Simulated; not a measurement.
## KBiF₆, one structure, two calculations

Cell: a computed structure from the Materials Project (it need not be an observed phase) whose atoms were relaxed with PBE, the cell held.

Space group P-4c2 (No. 116); a = 5.3850, c = 9.6137 Å.

```csv
site,Wyckoff,site symmetry,x,y,z
K,2d,-4..,0.5000,0.5000,0.5000
Bi,2a,2.22,0.0000,0.0000,0.2500
F5,4f,..2,0.7326,0.2674,0.2500
F9,8j,1,0.1915,0.1900,0.3960
```

One atom of each set is listed.

First run. Level of theory: DFT, PBE, plane waves and PAW, scalar-relativistic, 420 eV cutoff, Γ-centred 4×4×2 k-points, Fermi–Dirac smearing 0.02 eV.

```json
{"site": "K", "V_zz (10²¹ V/m²)": "0.54", "η": "0.00"}
{"site": "Bi", "V_zz (10²¹ V/m²)": "-4.34", "η": "0.09"}
{"site": "F5", "V_zz (10²¹ V/m²)": "18.11", "η": "0.08"}
{"site": "F9", "V_zz (10²¹ V/m²)": "18.61", "η": "0.02"}
```

Second run. The same atoms and settings, except that the functional is r2SCAN and the cutoff is 500 eV.

(1) Given the first result, estimate the second.

## Answers

(1) 

```tsv
site	V_zz	η	change of V_zz
K	0.65	0.00	+0.11
Bi	-4.29	0.02	+0.05
F5	18.15	0.07	+0.04
F9	18.66	0.02	+0.05
```

The largest change of V_zz is on K, from 0.54 to 0.65. The whole tensor moves most on Bi, by 0.27 along its most changed direction. In per cent, |V_zz| changes by +19 on K, -1 on Bi, 0 on F (all sites that start above 0.5).

Spin–orbit coupling is left out, which by the program's warning shifts gradients at and beside heavy atoms such as Bi by some per cent, and by up to a factor of two.
For the second run: The largest force is 0.5 eV/Å, so the atoms aren't at the calculated equilibrium and relaxing them would move these values.

Run times: of two timed runs behind this (inputs of 16 atoms), the shorter took 46 s of wall time and the longer 60 s, on one thread of Arm Neoverse V1. Launch command: `dft run input.yaml --threads 1 --pin off --max-ram 2560MiB --backend cpu --events-out ev --progress --plain --runs-dir out`. The hosts were shared, and the program was a development build.
